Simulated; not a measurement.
A plane-wave DFT run (scalar-relativistic PAW potentials unless the input names others): input and command.

```yaml
crystal:
  lattice:
    - [-1.7544092468, 1.7544092468, 1.7544092468]
    - [1.7544092468, -1.7544092468, 1.7544092468]
    - [1.7544092468, 1.7544092468, -1.7544092468]
  atoms:
    - { symbol: Hf, position: [0.0, 0.0, 0.0] }
basis:
  ecutwfc: 420
kpoints:
  mp_grid: { grid: [16, 16, 16] }
hamiltonian:
  xc: pbe
  pseudopotentials: { kind: nc }
scf:
  occupations: { method: gaussian, width: 0.1 }
  max_iter: 60
output:
  forces: true
  eigenvalues: true
  stress: true
magnetization:
  spin_polarized: true
  spin_orbit: true
```

```bash
dft run input.yaml --threads 1 --pin off --max-ram 2560MiB --backend cpu --events-out ev --progress --plain --runs-dir out
```

Question: Will this input run?

Answer: The program refuses it, because of spin-orbit coupling on scalar files and without noncollinear: true (magnetization: not typed → {"spin_polarized": true, "spin_orbit": true}; hamiltonian.pseudopotentials: not typed → {"kind": "nc"}). Without those keys it is accepted.

Abridged log:
```
Error: 2 input errors — fix all and re-run
  1. inconsistent input (magnetization.spin_orbit, magnetization.noncollinear): true requires noncollinear: true — spin–orbit coupling acts on 2-spinor wavefunctions; set both flags
  2. inconsistent input (magnetization.spin_orbit, hamiltonian.pseudopotentials.kind): true requires a fully-relativistic hamiltonian.pseudopotentials.kind (nc_fr or paw_fr), or kind: all_electron without datasets and paw, which then solves Dirac's equation on LAPW. paw_fr resolves this project's PAW files (source: dft) by j as it reads them
```